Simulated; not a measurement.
Free-standing chains of the atoms of ZrS, named by their start (strip: triangular double chain, ladder: square double chain); atoms and period are relaxed, and energies count from relaxed bulk ZrS (Fm-3m, 17.87 Å³/atom, gap on the mesh 0.00 eV).

Method: DFT PBE, scalar-relativistic, plane waves, PAW.

Cutoff 420 eV, Gaussian smearing of 0.05 eV, energies at zero smearing, symmetry of each start kept, collinear spin where a moment is listed.

```json
{"start": "linear chain", "atoms": "2", "k mesh": "1×1×14", "excess energy (eV per host atom)": "2.071", "period (Å)": "4.867", "gap on the mesh (eV)": "0.29", "size of the moment (μB per cell)": "2.00", "highest filled level or Fermi level under vacuum (eV)": "-"}
{"start": "dimerised chain", "atoms": "2", "k mesh": "1×1×14", "excess energy (eV per host atom)": "2.071", "period (Å)": "4.865", "gap on the mesh (eV)": "0.29", "size of the moment (μB per cell)": "2.00", "highest filled level or Fermi level under vacuum (eV)": "-"}
{"start": "zigzag chain", "atoms": "2", "k mesh": "1×1×15", "excess energy (eV per host atom)": "1.933", "period (Å)": "3.741", "gap on the mesh (eV)": "0", "size of the moment (μB per cell)": "2.00", "highest filled level or Fermi level under vacuum (eV)": "-"}
{"start": "ladder chain", "atoms": "4", "k mesh": "1×1×14", "excess energy (eV per host atom)": "1.116", "period (Å)": "4.845", "gap on the mesh (eV)": "0", "size of the moment (μB per cell)": "0.16", "highest filled level or Fermi level under vacuum (eV)": "-"}
{"start": "strip chain*", "atoms": "2", "k mesh": "1×1×26", "excess energy (eV per host atom)": "1.935", "period (Å)": "3.710", "gap on the mesh (eV)": "0", "size of the moment (μB per cell)": "2.00", "highest filled level or Fermi level under vacuum (eV)": "3.84"}
```

* ends far from its start.

Each run keeps its start's symmetry and one magnetic start, so lower states can exist. Rows stand on unlike meshes and boxes, so starts that end alike can differ by a few hundredths of an eV per atom.

Cost: 5 runs of about 5.5 core-minutes in all, on AMD EPYC 9R45 (Zen 5) (shared hosts).